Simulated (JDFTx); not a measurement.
Crystal: ZrH2.

```
Zr H
1.0
     0.00000    2.40923    2.40923
     2.40923    0.00000    2.40923
     2.40923    2.40923    0.00000
Zr H
1 2
Cartesian
  0.0000 0.0000 0.0000
  1.2046 1.2046 1.2046
  3.6138 3.6138 3.6138
```

The cell is a database's computed one.

- Program: JDFTx 1.7.0 (patched build)
- Task: single point
- Functional: PBE
- Potentials or basis: PseudoDojo-SR-PBE-0.5-standard
- Cutoff: 980 eV
- Density cutoff: 7837 eV
- k mesh: 10 × 10 × 10
- Occupations: fermi-dirac, width 0.05 eV
- Spin: no spin polarisation

On this cell: pressure -0.8 GPa; largest force zero by symmetry; band gap on the k mesh none (metal or under the smearing width).

The same run follows on a disturbed copy (atoms moved at random, drawn with an rms of 0.05 Å):

```xyz
3
Lattice="0.0000 2.4092 2.4092 2.4092 0.0000 2.4092 2.4092 2.4092 0.0000" Properties=species:S:1:pos:R:3 pbc="T T T"
Zr   -0.0413    0.0069   -0.0045
H     1.2176    1.2042    1.2156
H     3.5711    3.5908    3.6315
```

Task: What changes?

Result: The energy (extrapolated to zero smearing) moves by +3.4 meV/atom; pressure -0.7 GPa; largest force 0.295 eV/Å; band gap on the k mesh none (metal or under the smearing width).

Forces on the atoms (eV/Å):
```
Zr   0.196 -0.158  0.153
H   -0.249  0.025 -0.061
H    0.053  0.132 -0.092
```

Stress tensor (GPa, compression positive):
```
-0.71  0.10 -0.38
 0.10 -0.71 -1.23
-0.38 -1.23 -0.71
```

Cost: of two timed runs behind this (PBE single point; inputs of 3 atoms), the shorter took 39 s of wall time and the longer 6.9 min, on one thread of Arm Neoverse V2. Launch command: `jdftx -c 1 -i ZrH2.in -o ZrH2.out`. The hosts were shared, so the times are rough.
